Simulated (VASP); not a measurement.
# CsBr (Pm-3m) in VASP: single point with PBE

Aim: the single point of CsBr with PBE.

Everything below comes from runs of VASP 6.6.1. Logs are shortened: lines on timing, memory, paths and dates and some standing lists are left out, and cuts for length are marked.

### Step 1. The cell of the first run

The structure is cubic, space group Pm-3m (No. 221). The conventional cell has a = 4.286 Å, b = 4.286 Å, c = 4.286 Å, α = 90.00°, β = 90.00°, γ = 90.00°. Cs (site symmetry m-3m) has 8 Br at 3.71 Å and 6 Cs at 4.29 Å within 4.9 Å. Br (site symmetry m-3m) has 8 Cs at 3.71 Å and 6 Br at 4.29 Å within 4.9 Å.

### Step 2. Single point, PBE

The input, INCAR:

```
SYSTEM = CsBr
  ALGO = Normal
  EDIFF = 1E-6
  ENCUT = 520
  GGA = PE
  ISIF = 2
  ISMEAR = 0
  LASPH = .TRUE.
  LCHARG = .FALSE.
  LREAL = .FALSE.
  LWAVE = .FALSE.
  NBANDS = 15
  NELM = 80
  PREC = Accurate
  SIGMA = 0.01
```

The input, KPOINTS:

```
k-points
0
G
  5 5 5
  0 0 0
```

The input, POSCAR:

```
CsBr
1.0
    4.2860000000      0.0000000000      0.0000000000
    0.0000000000      4.2860000000      0.0000000000
    0.0000000000      0.0000000000      4.2860000000
Cs Br
1 1
Direct
    0.0000000000      0.0000000000      0.0000000000
    0.5000000000      0.5000000000      0.5000000000
```

Potentials or basis: VASP PAW PBE potentials, release 64 (Cs_sv, Br).

Launch:

```console
cat potpaw_PBE.64/Cs_sv/POTCAR potpaw_PBE.64/Br/POTCAR > POTCAR
mpirun -np 1 vasp_std > vasp.out
```

OUTCAR:

```text
SYSTEM = CsBr
   EDIFF = 1E-6
   ENCUT = 520
   GGA = PE
   ISIF = 2
   ISMEAR = 0
   LASPH = .TRUE.
   LREAL = .FALSE.
   NELM = 80
   PREC = Accurate

 ion  position               nearest neighbor table
   1  0.000  0.000  0.000-
   2  0.500  0.500  0.500-

  LATTYP: Found a simple cubic cell.
 ALAT       =     4.2860000000

  Lattice vectors:

 A1 = (   4.2860000000,   0.0000000000,   0.0000000000)
 A2 = (   0.0000000000,   4.2860000000,   0.0000000000)
 A3 = (   0.0000000000,   0.0000000000,   4.2860000000)

Analysis of symmetry for initial positions (statically):
=====================================================================
 Subroutine PRICEL returns:
 Original cell was already a primitive cell.

 Routine SETGRP: Setting up the symmetry group for a
 simple cubic supercell.

 Subroutine GETGRP returns: Found 48 space group operations
 (whereof 48 operations were pure point group operations)
 out of a pool of 48 trial point group operations.

The static configuration has the point symmetry O_h .

Analysis of symmetry for dynamics (positions and initial velocities):
=====================================================================
 Subroutine PRICEL returns:
 Original cell was already a primitive cell.

 Routine SETGRP: Setting up the symmetry group for a
 simple cubic supercell.

 Subroutine GETGRP returns: Found 48 space group operations
 (whereof 48 operations were pure point group operations)
 out of a pool of 48 trial point group operations.

The dynamic configuration has the point symmetry O_h .

 Subroutine INISYM returns: Found 48 space group operations
 (whereof 48 operations are pure point group operations),
 and found     1 'primitive' translations

----------------------------------------------------------------------------------------

                                     Primitive cell

  volume of cell :      78.7329

  direct lattice vectors                    reciprocal lattice vectors
     4.286000000  0.000000000  0.000000000     0.233317779  0.000000000  0.000000000
     0.000000000  4.286000000  0.000000000     0.000000000  0.233317779  0.000000000
     0.000000000  0.000000000  4.286000000     0.000000000  0.000000000  0.233317779

  length of vectors
     4.286000000  4.286000000  4.286000000     0.233317779  0.233317779  0.233317779

  position of ions in fractional coordinates (direct lattice)
     0.000000000  0.000000000  0.000000000
     0.500000000  0.500000000  0.500000000

  ion indices of the primitive-cell ions
   primitive index   ion index
                 1           1
                 2           2

----------------------------------------------------------------------------------------

 KPOINTS: k-points

Automatic generation of k-mesh.
 Grid dimensions read from file:
 generate k-points for:    5    5    5

 Generating k-lattice:

  Cartesian coordinates                     Fractional coordinates (reciprocal lattice)
     0.046663556  0.000000000  0.000000000     0.200000000  0.000000000  0.000000000
     0.000000000  0.046663556  0.000000000     0.000000000  0.200000000  0.000000000
     0.000000000  0.000000000  0.046663556     0.000000000  0.000000000  0.200000000

  Length of vectors
     0.046663556  0.046663556  0.046663556

  Shift w.r.t. Gamma in fractional coordinates (k-lattice)
     0.000000000  0.000000000  0.000000000

 Subroutine IBZKPT returns following result:
 ===========================================

 Found     10 irreducible k-points:

 Following reciprocal coordinates:
            Coordinates               Weight
  0.000000  0.000000  0.000000      1.000000
  0.200000  0.000000  0.000000      6.000000
  0.400000  0.000000  0.000000      6.000000
  0.200000  0.200000  0.000000     12.000000
  0.400000  0.200000  0.000000     24.000000
  0.400000  0.400000  0.000000     12.000000
  0.200000  0.200000  0.200000      8.000000
  0.400000  0.200000  0.200000     24.000000
  0.400000  0.400000  0.200000     24.000000
  0.400000  0.400000  0.400000      8.000000
   k-points           NKPTS =     10   k-points in BZ     NKDIM =     10   number of bands    NBANDS=     15
   number of dos      NEDOS =    301   number of ions     NIONS =      2
   total plane-waves  NPLWV =  32768
   dimension x,y,z NGX =    32 NGY =   32 NGZ =   32
   dimension x,y,z NGXF=    64 NGYF=   64 NGZF=   64
   ions per type =               1   1
   NGX,Y,Z   is equivalent  to a cutoff of  12.41, 12.41, 12.41 a.u.
   NGXF,Y,Z  is equivalent  to a cutoff of  24.82, 24.82, 24.82 a.u.
 SYSTEM =  CsBr
   PREC   = accura    normal or accurate (medium, high low for compatibility)
   ISTART =      0    job   : 0-new  1-cont  2-samecut
   ICHARG =      2    charge: 1-file 2-atom 10-const
   ISPIN  =      1    spin polarized calculation?
   LNONCOLLINEAR =      F non collinear calculations
   LSORBIT =      F    spin-orbit coupling
   LASPH  =      T    aspherical Exc in radial PAW
   ENCUT  =  520.0 eV  38.22 Ry    6.18 a.u.   7.97  7.97  7.97*2*pi/ulx,y,z
   NELM   =     80;   NELMIN=  2; NELMDL= -5     # of ELM steps
   EDIFF  = 0.1E-05   stopping-criterion for ELM
   LREAL  =      F    real-space projection
   EDIFFG = 0.1E-04   stopping-criterion for IOM
   NSW    =      0    number of steps for IOM
   IBRION =     -1    ionic relax: 0-MD 1-quasi-New 2-CG
   NFREE  =      0    steps in history (QN), initial steepest desc. (CG)
   ISIF   =      2    stress and relaxation
   ISYM   =      2    0-nonsym 1-usesym 2-fastsym
   POTIM  = 0.5000    time-step for ionic-motion
   TEBEG  =    0.0;   TEEND  =   0.0 temperature during run
   PSTRESS=    0.0 pullay stress
   NELECT =      16.0000    total number of electrons
   NUPDOWN=      -1.0000    fix difference up-down
   EMIN   =  10.00;   EMAX   =-10.00  energy-range for DOS
   EFERMI =   0.00;   METHOD = LEGACY
   ISMEAR =     0;   SIGMA  =   0.01  broadening in eV -4-tet -1-fermi 0-gaus
   EFERMI_NEDOS =   21; number of points for ismear=-14 and -15
   IALGO  =     38    algorithm
   IMIX   =      4    mixing-type and parameters
     AMIX     =   0.40;   BMIX     =  1.00
     AMIX_MAG =   1.60;   BMIX_MAG =  1.00
  volume/ion in A,a.u.               =      39.37       265.66
  Fermi-wavevector in a.u.,A,eV,Ry     =   0.962489  1.818841 12.604247  0.926386
  Thomas-Fermi vector in A             =   2.091953
   LORBIT       =      0    0 simple, 1 ext, 2 COOP (PROOUT), +10 PAW based schemes
   GGA     = PE    functional components
   LHFCALC =     F    Hartree Fock is set to
   AEXX    =    0.0000 exact exchange contribution
   IVDW    =     0    specifies the selected vdW correction
   LEPSILON=     F    determine dielectric tensor
   LRPA    =     F    only Hartree local field effects (RPA)
 non-spin polarized calculation
 Gauss-broadening in eV      SIGMA  =   0.01
  energy-cutoff  :      520.00
  volume of cell :       78.73
 maximum number of plane-waves:      2146
 NGX is ok and might be reduce to    32
   NGX = 15   NGY = 15   NGZ = 15

 number of electron      15.9999999 magnetization

 Free energy of the ion-electron system (eV)
  ---------------------------------------------------
  ext. energy  EPLUGINS =         0.00000000
  ---------------------------------------------------
  free energy    TOTEN  =        -6.00439424 eV

  energy without entropy =       -6.00439424  energy(sigma->0) =       -6.00439424

 E-fermi :  -0.2549     XC(G=0):  -8.0744

 val. band max:       -0.2981007514   @ k =   0.0000   0.0000   0.0000
 cond. band min:       4.2201818220   @ k =   0.0000   0.0000   0.0000
 fundamental gap:      4.5182825734
 Fermi energy:        -0.2549490761

 k-point     1 :       0.0000    0.0000    0.0000
  band No.  band energies     occupation
      1     -20.0751      2.00000
      2     -12.6653      2.00000
      3      -6.6680      2.00000
      4      -6.6680      2.00000
      5      -6.6680      2.00000
      6      -0.2981      2.00000
      7      -0.2981      2.00000
      8      -0.2981      2.00000
      9       4.2202      0.00000
     10       4.6159      0.00000
     11       4.6159      0.00000
     12       8.8258      0.00000
     13       8.8258      0.00000
     14       8.8258      0.00000
     15      11.7943      0.00000

 k-point     2 :       0.2000    0.0000    0.0000
  band No.  band energies     occupation
      1     -20.0566      2.00000
      2     -12.6705      2.00000
      3      -6.8116      2.00000
      4      -6.6319      2.00000
      5      -6.6319      2.00000
      6      -0.8469      2.00000
      7      -0.3694      2.00000
      8      -0.3694      2.00000
      9       4.8696      0.00000
     10       5.1216      0.00000
     11       5.4672      0.00000
     12       8.6408      0.00000
     13       8.6408      0.00000
     14       9.0265      0.00000
     15      10.0642      0.00000

 k-point     3 :       0.4000    0.0000    0.0000
  band No.  band energies     occupation
      1     -20.0264      2.00000
      2     -12.6813      2.00000
      3      -7.0175      2.00000
      4      -6.5717      2.00000
      5      -6.5717      2.00000
      6      -1.5247      2.00000
      7      -0.4895      2.00000
      8      -0.4895      2.00000
      9       5.4709      0.00000
     10       6.6808      0.00000
     11       7.1319      0.00000
     12       8.3333      0.00000
     13       8.5728      0.00000
     14       8.5728      0.00000
     15       9.4525      0.00000
[... 91 lines left out ...]
 k-point     9 :       0.4000    0.4000    0.2000
  band No.  band energies     occupation
      1     -19.9690      2.00000
      2     -12.5569      2.00000
      3      -7.1467      2.00000
      4      -7.1200      2.00000
      5      -6.7275      2.00000
      6      -1.1152      2.00000
      7      -1.0320      2.00000
      8      -0.7057      2.00000
      9       6.0285      0.00000
     10       6.1795      0.00000
     11       7.2033      0.00000
     12       7.4268      0.00000
     13       9.0508      0.00000
     14       9.3041      0.00000
     15      11.4005      0.00000

 k-point    10 :       0.4000    0.4000    0.4000
  band No.  band energies     occupation
      1     -19.9444      2.00000
      2     -12.5092      2.00000
      3      -7.0695      2.00000
      4      -7.0452      2.00000
      5      -7.0452      2.00000
      6      -1.3470      2.00000
      7      -1.3470      2.00000
      8      -1.1883      2.00000
      9       6.9568      0.00000
     10       7.7093      0.00000
     11       7.7093      0.00000
     12       8.5543      0.00000
     13       8.5543      0.00000
     14       8.6312      0.00000
     15      11.5515      0.00000

------------------------ aborting loop because EDIFF is reached ----------------------------------------

  FORCE on cell =-STRESS in cart. coord.  units (eV):
  Direction    XX          YY          ZZ          XY          YZ          ZX
  --------------------------------------------------------------------------------------
  -------------------------------------------------------------------------------------
  Total        0.5420379      0.5420379      0.5420379     -0.0000000     -0.0000000      0.0000000
  in kB       11.0302088     11.0302088     11.0302088     -0.0000000     -0.0000000      0.0000000
  external PRESSURE =      11.0302088 kB  Pullay stress =       0.0000000 kB

 VOLUME and BASIS-vectors are now :
 -----------------------------------------------------------------------------
  energy-cutoff  :      520.00
  volume of cell :       78.73
      direct lattice vectors                 reciprocal lattice vectors
     4.286000000  0.000000000  0.000000000     0.233317779  0.000000000  0.000000000
     0.000000000  4.286000000  0.000000000     0.000000000  0.233317779  0.000000000
     0.000000000  0.000000000  4.286000000     0.000000000  0.000000000  0.233317779

 POSITION                                       TOTAL-FORCE (eV/Angst)
 -----------------------------------------------------------------------------------
      0.00000      0.00000      0.00000         0.000000      0.000000      0.000000
      2.14300      2.14300      2.14300         0.000000      0.000000      0.000000
 -----------------------------------------------------------------------------------
    total drift:                                0.000000      0.000000     -0.000000

  FREE ENERGIE OF THE ION-ELECTRON SYSTEM (eV)
  ---------------------------------------------------
  free  energy   TOTEN  =        -6.0043942352 eV

  energy  without entropy=       -6.0043942352  energy(sigma->0) =       -6.00439424
```

It took 4.4 s on 1 thread of Intel Xeon 6975P-C (Granite Rapids), shared host; peak memory 0.17 GiB.

Results:

```yaml
Free_energy: -6.0044 eV
Pressure: 1.1 GPa
Band_gap_on_the_k_mesh: 4.52 eV
```

Caveat: spin-orbit coupling is left out, which moves the levels of the heavy elements. PBE gaps usually lie below the measured ones, often by a third to a half.
